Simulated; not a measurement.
# Co$_{3}$W: do energies and stresses tell the same story?

These are results of DFT r2SCAN, scalar-relativistic, plane waves, PAW, not measurements.

Settings: cutoff 500 eV, Γ-centred mesh 12×12×12 on the computed 4-atom cell, Gaussian smearing of 0.10 eV; collinear spin from starting moments -0.53 -0.53 -0.53 0.2 μB.

Relaxed cell: Pm-3m, a = 3.565 Å, b = 3.565 Å, c = 3.565 Å, α = 90.00°, β = 90.00°, γ = 90.00°, 4 atoms in the primitive cell. Whether it is the stable form of this composition wasn't checked.

Energies at zero smearing and pressures from the stress tensor, at volumes with shape and atoms relaxed:
| V (Å³/atom) | E − E(first) (meV/atom) | P (GPa) |
| --- | --- | --- |
| 10.644 | 0.00 | 21.06 |
| 10.984 | -32.16 | 9.64 |
| 11.324 | -42.02 | 0.00 |
| 11.664 | -33.11 | -8.13 |
| 12.003 | -8.38 | -14.96 |

Task: Check P = −dE/dV between neighbouring volumes, and get the bulk modulus from the pressures alone.

Result: With 1 eV/Å³ = 160.2 GPa:
| middle V (Å³/atom) | −ΔE/ΔV (GPa) | mean P (GPa) |
| --- | --- | --- |
| 10.814 | 15.165 | 15.350 |
| 11.154 | 4.654 | 4.818 |
| 11.494 | -4.206 | -4.067 |
| 11.833 | -11.664 | -11.545 |

The two differ by 0.19 GPa at most. The mean of two end pressures misses the average over a step by about ΔV² P″/12, up to 0.16 GPa here; with that taken off 0.03 GPa remains. The stress is the derivative of the free energy, not of the energy at zero smearing, and with free energies 0.00 GPa remains. Around V = 11.324 Å³/atom, the two neighbours give B = −V ΔP/ΔV = 11.324 × 17.77 / 0.679 = 296.1 GPa, against B0 = 294.6 GPa from the Birch–Murnaghan fit of the energies.

The state reached may not be the lowest one. Spin-orbit coupling is left out, which matters for the bands of heavy elements.

Only this magnetic start was tried.

Cost: 6 runs of about 15 core-minutes in all, on Intel Xeon Processor @ 2.70GHz (shared hosts).

The energies and stresses describe the same equation of state. The mean pressure lies above the energy slope in all four intervals, as it must for a convex P(V) curve, and the gap narrows on expansion as the curvature falls. The cause is the steep rise of short-range repulsion under compression, while the cohesive pull weakens more gradually on stretching. The same anharmonicity probably puts the finite-difference modulus of 296.1 GPa slightly above the fitted 294.6 GPa.

The smooth progression gives no sign of a jump between electronic or magnetic solutions within this volume range, though a gradual change in the moments would not show up here. A modulus well above that of elemental cobalt and close to that of tungsten is plausible: hybridisation between Co 3d and the more extended W 5d orbitals strengthens the directional d bonding that resists compression. The agreement supports the numerical consistency of the modulus, but not its accuracy against experiment, since an error of the functional would enter energy and stress alike.
